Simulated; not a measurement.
## Elastic constants of YTe (Fm-3m), step by step

```
Y Te
1.0
     0.00000    3.08274    3.08274
     3.08274    0.00000    3.08274
     3.08274    3.08274    0.00000
Y Te
1 1
Direct
  0.50000 0.50000 0.50000
  0.00000 0.00000 0.00000
```

The conventional cell has a = 6.165 Å, b = 6.165 Å, c = 6.165 Å, α = 90.00°, β = 90.00°, γ = 90.00°. Y (atom 1) has 6 Te at 3.08 Å as nearest neighbours. Around Te (atom 2) lie 6 Y at 3.08 Å.

Computed, not measured; unless marked otherwise by r²SCAN, all-electron LAPW, scalar-relativistic. k mesh 12×12×12, strains of ±0.005, Fermi-Dirac smearing of 0.080 eV, basis error target 1 meV/atom. The cell was relaxed by PAW under this functional, which moved its volume by +4 % from the database entry's.

The cell is cubic and carries a residual pressure of 0.03 GPa at this level. Each strain component that symmetry leaves independent is applied at ±0.005 and ±0.01, the ions relax wherever a strain frees them, and the stress (tension positive, GPa) is read. Shears are engineering strains, γ = 2ε.

```
strain    size      σxx      σyy      σzz      σyz     σxz     σxy
    xx   -0.01  -1.7978  -0.1856  -0.1856   0.0000  0.0000  0.0000
    xx  -0.005  -0.8858  -0.1066  -0.1066   0.0000  0.0000  0.0000
    xx  +0.005   0.7766   0.0491   0.0491   0.0000  0.0000  0.0000
    xx   +0.01   1.5313   0.1260   0.1260   0.0000  0.0000  0.0000
    yz   -0.01  -0.0288  -0.0304  -0.0304  -0.1129  0.0000  0.0000
    yz  -0.005  -0.0285  -0.0289  -0.0289  -0.0565  0.0000  0.0000
    yz  +0.005  -0.0285  -0.0289  -0.0289   0.0565  0.0000  0.0000
    yz   +0.01  -0.0289  -0.0304  -0.0304   0.1129  0.0000  0.0000
```

The slope is [8(σ(+δ) − σ(−δ)) − (σ(+2δ) − σ(−2δ))]/(12δ), and the program imposes the crystal's symmetry on the matrix.

What are the independent elastic constants?

C11 = 166.2, C12 = 15.6, C44 = 11.3 GPa.

Do they meet the Born conditions?

C11 − C12 = 150.6, C11 + 2C12 = 197.3 and C44 = 11.3 GPa must all be positive, so the crystal is elastically stable; that says nothing yet of its phonons.

What moduli does a random aggregate of grains have?

B = (C11 + 2C12)/3 = 65.8 GPa. G_V = (C11 − C12 + 3C44)/5 = 36.9 and G_R = 5(C11 − C12)C44/(4C44 + 3(C11 − C12)) = 17.1, so G_H = 27.0 GPa. Then E = 9BG/(3B + G) = 71.3 GPa, ν = (3B − 2G)/(6B + 2G) = 0.319 and B/G = 2.44, on the ductile side of Pugh's 1.75 (a rule of thumb).

With the density of 6.136 g/cm³, how fast does sound travel, and what Debye temperature follows?

```tsv
direction	slow (m/s)	middle (m/s)	fast (m/s)
[100]	1356	1356	5204
[110]	1356	3503	4080
[111]	2966	2966	3629
```

The mean of v⁻³ over directions and branches gives v_m = 2109 m/s and θ_D = (ħ/k_B) v_m (6π²n)^(1/3) = 204 K, n being atoms per volume. Young's modulus spans 32 to 164 GPa over directions, and the universal anisotropy index is 5.78.

How far do the constants move if PAW replaces LAPW in the same cell?

```tsv
constant	LAPW (GPa)	PAW (GPa)	difference
C11	166.2	166.1	-0.1
C12	15.6	15.6	0.0
C44	11.3	11.2	-0.1
```

Limits of these numbers: responses of metals move with mesh and smearing; the softest shear constant rests on one k mesh, and a soft shear can herald a distortion on cooling; the frozen-core PAW files of the compared runs were fitted under PBE, their cores solved anew for this functional.

Of two timed runs behind this (r2SCAN elastic-constant; inputs of 2 atoms), the shorter took 2.2 min of wall time and the longer 6.4 min, on one thread of Intel Xeon 6975P-C (Granite Rapids). Launch command: `dft run input.yaml --threads 1 --pin off --max-ram 2560MiB --backend cpu --events-out ev --progress --plain --runs-dir out`. The hosts were shared, so the times are rough. The program was a development build.
